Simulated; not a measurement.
SnSeS:

```
Sn Se S
1.0
     3.76020    0.00000    0.00000
    -1.88010    3.25643    0.00000
     0.00000    0.00000    6.36403
Sn Se S
1 1 1
Cartesian
  0.0000 2.1710 0.0487
  0.0000 0.0000 4.8221
  1.8801 1.0855 1.4933
```

The cell comes from a database or a generator and needn't be the stable form of this composition.

Base run:

```yaml
Program: an electronic-structure code
Functional: PBEsol
Potentials_or_basis: all-electron LAPW, scalar-relativistic
Cutoff: 236 eV
Density_cutoff: 945 eV
Basis_error_allowed: 0.002 eV/atom
k_mesh: 8 × 8 × 4
Occupations: fermi-dirac, width 0.05 eV
Spin: no spin polarisation
```

Its results: band gap on the k mesh 0.93 eV, indirect (least direct gap 1.32 eV); pressure -0.7 GPa; largest force 0.049 eV/Å.

**Question.** After a change of settings the same cell gave: band gap on the k mesh 0.85 eV, indirect (least direct gap 1.18 eV); pressure -2.3 GPa; largest force 0.083 eV/Å. Which change was it?
A. basis error allowed from 0.002 eV/atom to 0.001 eV/atom
B. k mesh from 8 × 8 × 4 to 5 × 5 × 2; occupations from fermi-dirac, width 0.05 eV to fermi-dirac, width 0.03 eV
C. functional from PBEsol to LDA

**Answer.** C.

LDA binds more tightly than PBEsol, so the same cell stands under less pressure.

Caveats: spin-orbit coupling is left out, which moves the levels of the heavy elements; this functional lacks dispersion, which binds the layers, so the pressure and a relaxed spacing across them are unreliable (some runs).

Not every run made on this cell is shown here.

Cost: 5 timed runs behind this (inputs of 3 atoms) needed 6.1 to 92 s of wall time each (median 25 s), on 2 threads of Arm Neoverse V1. For example: PBEsol single point (2 runs), 6.1 to 22 s each; LDA band structure, 25 s; PBEsol band structure, 25 s. This isn't a like-for-like benchmark. The hosts were shared, so the times are rough. The program was a development build.
